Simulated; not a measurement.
# CdI2 (P-3m1): further runs

One crystal, CdI2, is run at these levels: PBEsol; tasks: band structure.

Everything below comes from runs of the program. Logs are shortened: lines on timing, memory, paths and dates and some standing lists are left out, and cuts for length are marked.

### 1 The structure

It takes space group P-3m1 (No. 164, trigonal). Conventional cell: a = 4.244 Å, b = 4.244 Å, c = 6.859 Å, α = 90.00°, β = 90.00°, γ = 120.00°. I (site symmetry 3m) has 3 Cd at 2.99 Å as nearest neighbours. Cd (site symmetry -3m) has 6 I at 2.99 Å as nearest neighbours.

### 2 Band structure, PBEsol

input.yaml

```yaml
crystal:
  lattice:
    - [4.244, 0.0, 0.0]
    - [-2.122, 3.6754118137, 0.0]
    - [0.0, 0.0, 6.859]
  atoms:
    - { symbol: I, position: [0.6666666667, 0.3333333333, 0.7508] }
    - { symbol: I, position: [0.3333333333, 0.6666666667, 0.2492] }
    - { symbol: Cd, position: [0.0, 0.0, 0.0] }
kpoints:
  mp_grid: { grid: [5, 5, 3] }
  band_path:
    path:
      - [0.0, 0.0, 0.0]
      - [0.5, 0.0, 0.0]
      - [0.3333333333, 0.3333333333, 0.0]
      - [0.0, 0.0, 0.0]
      - [0.0, 0.0, 0.5]
      - [0.5, 0.0, 0.5]
      - [0.3333333333, 0.3333333333, 0.5]
      - [0.0, 0.0, 0.5]
    npoints: 6
scf:
  occupations: { method: fermi_dirac, width: 0.05 }
hamiltonian:
  xc: pbesol
  pseudopotentials: { kind: all_electron, lapw: { basis_error: 0.002 } }
output:
  forces: true
  stress: true
  eigenvalues: true
```

Potentials or basis: all-electron LAPW, scalar-relativistic.

Command:

```bash
> dft run input.yaml --threads 2 --pin off --max-ram 8192MiB --backend cpu --events-out ev --progress --plain --runs-dir out
```

Log:

```text
Warning: RAYON_NUM_THREADS=2 ignored (pool sized by the plan → 2); use --threads N
LAPW: plane waves up to 7.173 Å⁻¹, error target 2.0e-3 eV per atom; small_component_spin mean_spin; Cd in spheres of 1.524 Å, 20 of its electrons in bands, Dirac shells []; I in spheres of 1.464 Å, 25 of its electrons in bands, Dirac shells [] (how accurate: hamiltonian.pseudopotentials.lapw.basis_error, Limitations)
Engine: dft, aarch64-unknown-linux-gnu
Pseudopotentials: kind: all_electron
Pseudopotential: I, LAPW, valence charge 25, lapw/all_electron/scalar/gaussian/I, Koelling and Harmon's equation, gaussian nucleus
Pseudopotential: Cd, LAPW, valence charge 20, lapw/all_electron/scalar/gaussian/Cd, Koelling and Harmon's equation, gaussian nucleus
Functional definition: PBEsol
  exchange = pbesol_x
  correlation = pbesol_c
Crystal: 3 atoms, lattice volume = 106.990 Å³
Basis set: ecut = 196.03879858928363 eV, 687 PW (Γ), exchange–correlation at level 2
Bands: 42, of which v1, the nominal top of the filled ones, is band 35 counted from 1 (34 counted from 0)
Symmetry: 12 space group operations
Space group: P-3m1 (ITA 164), of the structure as read, at distance tolerance 4.7e-5 Å
k-points: 12 of 75
Non-local potential: I, projectors of the file, none
Non-local potential: Cd, projectors of the file, none
Initial density: superposition of atomic densities (chi_scale 0.1, normalization cell, long waves kept (reshape's long-wave potential 0.26 eV rms))
Initial wavefunctions: plane waves of lowest kinetic energy (no species holds an atomic orbital)
Functional: x = pbesol(κ = 0.804, μ = 0.12345679012345678), c = pbesol(β = 0.046)
iter 1 solved again at ethr=1.08e-3 eV; its pass at ethr=1.00e-1 eV (dr2=7.57e-1 eV) is discarded
SCF iter   1: F=—  HF=-539289.643233 eV  |F-HF|=—  |Δ(HF+E_count)|=         —  Δρ=1.58e-2  dr2=7.57e-1  ethr=1.08e-3  ⟨swp⟩=2.0  Hψ=3206  notcnv=0
preconditioner: auto → Resta (q_TF=auto, 2.542 Å⁻¹)  ε∞=3.5  [insulator: Δε(μ)=2.718 eV  Ē_g=11.563 eV  σ=0.050 eV  W_gap=1.00  n_scr=34 (ndim 8)  ℏωp=18.3 eV  f_vac=0.189  D(μ)=0.00/eV (n_scr^D=0)  ε∞_Penn≈3.5]
SCF iter   2: F=—  HF=-539289.355941 eV  |F-HF|=—  |Δ(HF+E_count)|=   2.87e-1  Δρ=7.28e-3  dr2=1.05e-1  ethr=1.08e-3  ⟨swp⟩=2.9  Hψ=1575  notcnv=0
SCF iter   3: F=—  HF=-539289.331200 eV  |F-HF|=—  |Δ(HF+E_count)|=   2.47e-2  Δρ=4.11e-3  dr2=3.52e-2  ethr=1.50e-4  ⟨swp⟩=2.0  Hψ=1464  notcnv=0
iter 4 solved again at ethr=4.30e-6 eV; its pass at ethr=5.04e-5 eV (dr2=3.01e-3 eV) is discarded
SCF iter   4: F=—  HF=-539289.323466 eV  |F-HF|=—  |Δ(HF+E_count)|=         —  Δρ=1.30e-3  dr2=3.01e-3  ethr=4.30e-6  ⟨swp⟩=2.0  Hψ=2524  notcnv=0
the basis was enlarged: its passes take 440.5 KiB over the memory plan, 2 of 2 planned eigensolver slots
SCF iter   5: F=—  HF=-539289.323725 eV  |F-HF|=—  |Δ(HF+E_count)|=   2.59e-4  Δρ=2.61e-4  dr2=1.27e-4  ethr=4.30e-6  ⟨swp⟩=2.0  Hψ=1464  notcnv=0
SCF iter   6: F=—  HF=-539289.323740 eV  |F-HF|=—  |Δ(HF+E_count)|=   1.56e-5  Δρ=1.01e-4  dr2=2.51e-5  ethr=1.81e-7  ⟨swp⟩=2.0  Hψ=1464  notcnv=0
SCF iter   7: F=—  HF=-539289.323737 eV  |F-HF|=—  |Δ(HF+E_count)|=   3.86e-6  Δρ=3.11e-5  dr2=1.41e-6  ethr=3.58e-8  ⟨swp⟩=2.0  Hψ=1464  notcnv=0
SCF iter   8: F=-539289.323737 eV  HF=-539289.323737 eV  |F-HF|=3.49e-9  |Δ(HF+E_count)|=   4.12e-7  Δρ=4.91e-6  dr2=6.45e-8  ethr=2.02e-9  ⟨swp⟩=3.0  Hψ=1488  notcnv=0
SCF 1 converged in 8 iterations: F = -539289.323737 eV  dr2 = 6.45e-8
NSCF: frozen V_eff on 43 k-points
SCF converged after 8 iterations
Free energy (F): -539289.323737 eV
Harris-Foulkes:  -539289.323737 eV  (|F-HF|=3.49e-9)
Internal energy: -539289.323737 eV  (E = F + TS)
E sigma→0 (E₀):  -539289.323737 eV
Fermi energy:    8.734884 eV
--- Per-component energies (eV) ---
  E_band       = -3208.107823
  E_kinetic    = 569075.412730
  E_xc         = -13855.831500
  E_electrostatic = -1094508.904967  (all electrons and nuclei)
  E_smearing   = -0.000000  (= −TS)
  E_closure    = 0.000000  (closes the sum)
  E_atoms      = -539282.974215  (free atoms, spherical and without spin; not in F)
  Σ components = -539289.323737   (vs F -539289.323737, Δ=0.00e0)
  Basis errors (estimates in eV, not in F): energy 8.4e-4 per atom: plane waves 7.9e-4 (4.5e-4 summed), levels above the bands 1.8e-66, relativity 3.9e-8, radial functions 5.0e-5, core shells 3.2e-8; eigenvalues (radial functions only) 7.2e-6; not estimated: angular momenta, meshes, grids; target (lapw.basis_error) 2.0e-3; muffin-tin radii Cd 1.524 Å, I 1.464 Å
--- Forces (eV/Å), atoms counted from 1 ---
  atom   1  I      0.00000000     0.00000000     0.09903793
  atom   2  I      0.00000000    -0.00000000    -0.09903793
  atom   3  Cd    -0.00000000    -0.00000000     0.00000000
  max |Σ_I F_I| component: 2.63e-31 eV/Å
--- Stress (GPa, compression-positive) ---
       -0.394516       0.000000       0.000000
        0.000000      -0.394516      -0.000000
        0.000000      -0.000000      -0.258662
  P = ⅓ Tr σ = -0.3492 GPa (-3.492 kbar)
--- Band table (eV; the first three rows and the last of 12) ---
  k-point 0: bands = ["-166.2136", "-166.2136", "-113.2832", "-113.2832", "-113.2832", "-113.2832", "-113.2685", "-113.2685", "-93.7702", "-54.8743", "-54.8743", "-54.8703", "-36.2020", "-36.2020", "-36.2019", "-36.2019", "-36.1901", "-36.1901", "-36.1895", "-36.1895", "-36.1849", "-36.1846", "-4.6036", "-3.8884", "0.0065", "0.0065", "0.1229", "0.2112", "0.2112", "3.7684", "7.2488", "7.2488", "7.4088", "7.4088", "7.4250", "9.9381", "11.8885", "13.8343", "13.8343", "15.8765", "16.5418", "16.7323"]
  k-point 1: bands = ["-166.2136", "-166.2136", "-113.2832", "-113.2832", "-113.2832", "-113.2832", "-113.2685", "-113.2685", "-93.7702", "-54.8743", "-54.8743", "-54.8703", "-36.2019", "-36.2019", "-36.2019", "-36.2019", "-36.1900", "-36.1900", "-36.1896", "-36.1896", "-36.1848", "-36.1847", "-4.4896", "-4.0404", "0.0068", "0.0068", "0.1318", "0.2112", "0.2112", "4.2583", "6.3446", "7.1466", "7.1466", "7.5292", "7.5292", "10.8364", "11.9329", "13.6761", "13.6761", "15.4908", "15.9152", "16.2024"]
  k-point 2: bands = ["-166.2136", "-166.2136", "-113.2832", "-113.2832", "-113.2832", "-113.2832", "-113.2685", "-113.2685", "-93.7702", "-54.8744", "-54.8743", "-54.8703", "-36.2019", "-36.2019", "-36.2017", "-36.2017", "-36.1901", "-36.1901", "-36.1896", "-36.1895", "-36.1847", "-36.1845", "-4.4151", "-3.8630", "0.0315", "0.0899", "0.1663", "0.2050", "0.2202", "3.9333", "5.7753", "6.4514", "6.6694", "7.4313", "7.5360", "10.8803", "12.5484", "13.5127", "14.2045", "14.9230", "15.4864", "16.5913"]
  k-point 11: bands = ["-166.2136", "-166.2136", "-113.2832", "-113.2832", "-113.2832", "-113.2832", "-113.2685", "-113.2685", "-93.7702", "-54.8745", "-54.8744", "-54.8703", "-36.2018", "-36.2017", "-36.2014", "-36.2014", "-36.1901", "-36.1900", "-36.1899", "-36.1897", "-36.1844", "-36.1844", "-3.9037", "-3.8534", "0.1129", "0.1513", "0.2274", "0.2529", "0.3201", "3.7131", "4.6775", "5.2827", "5.8058", "6.9108", "7.2579", "10.5628", "13.0960", "13.5731", "14.4042", "14.5985", "16.1332", "17.0590"]
```

bands.tsv:

```text
# k_distance	band_0	band_1	band_2	band_3	band_4	band_5	band_6	band_7	band_8	band_9	band_10	band_11	band_12	band_13	band_14	band_15	band_16	band_17	band_18	band_19	band_20	band_21	band_22	band_23	band_24	band_25	band_26	band_27	band_28	band_29	band_30	band_31	band_32	band_33	band_34	band_35	band_36	band_37	band_38	band_39	band_40	band_41
[... 55 lines left out ...]
5.128517	-174.948488	-174.948488	-122.018104	-122.018104	-122.018104	-122.018104	-122.003369	-122.003368	-102.505070	-63.609191	-63.609191	-63.605172	-44.936813	-44.936813	-44.936802	-44.936802	-44.924745	-44.924745	-44.924592	-44.924592	-44.919661	-44.919623	-13.164734	-12.847500	-8.727994	-8.727994	-8.600255	-8.523707	-8.523707	-4.212768	-2.792647	-1.610245	-1.610245	-1.177681	-1.177681	2.371869	3.193661	4.892960	4.892960	6.537520	7.128601	7.354293
```

It took 8.9 s on 2 threads of Arm Neoverse V2, shared host; peak memory 0.3 GiB.

What came out:

| Quantity | Value |
| --- | --- |
| Free energy | -539289.3237 eV |
| Pressure | -0.3 GPa |
| Largest force | 0.099 eV/Å |
| Band gap on the k mesh | 2.36 eV, indirect (least direct gap 2.51 eV) |
| Band gap along the path | 2.32 eV, indirect (least direct gap 2.51 eV) |

Forces on the atoms (eV/Å):
```
I    0.000  0.000  0.099
I    0.000  0.000 -0.099
Cd   0.000  0.000  0.000
```

Stress tensor (GPa, compression positive):
```
-0.39  0.00  0.00
 0.00 -0.39  0.00
 0.00  0.00 -0.26
```

Levels at the corners of the path, in eV from the valence-band top:
| point | band 33 | band 34 | band 35 | band 36 | band 37 | band 38 |
| --- | --- | --- | --- | --- | --- | --- |
| Γ | -0.15 | -0.15 | -0.13 | 2.38 | 4.33 | 6.28 |
| M | -1.54 | -0.71 | -0.12 | 2.62 | 4.89 | 5.84 |
| K | -1.96 | -1.10 | -1.10 | 2.64 | 6.96 | 6.96 |
| Γ | -0.15 | -0.15 | -0.13 | 2.38 | 4.33 | 6.28 |
| A | -0.43 | 0.00 | 0.00 | 3.55 | 4.37 | 6.07 |
| L | -1.23 | -0.49 | -0.44 | 2.32 | 4.83 | 5.75 |
| H | -2.32 | -0.26 | -0.26 | 3.44 | 5.45 | 5.45 |
| A | -0.43 | 0.00 | 0.00 | 3.55 | 4.37 | 6.07 |

Caveat: spin-orbit coupling is left out, which moves the levels of the heavy elements; this functional lacks dispersion, which binds the layers, so the pressure and a relaxed spacing across them are unreliable. Expect the measured gap to be larger: semilocal functionals such as PBEsol lack the derivative discontinuity.

(Part 1 of 2 ends here.)
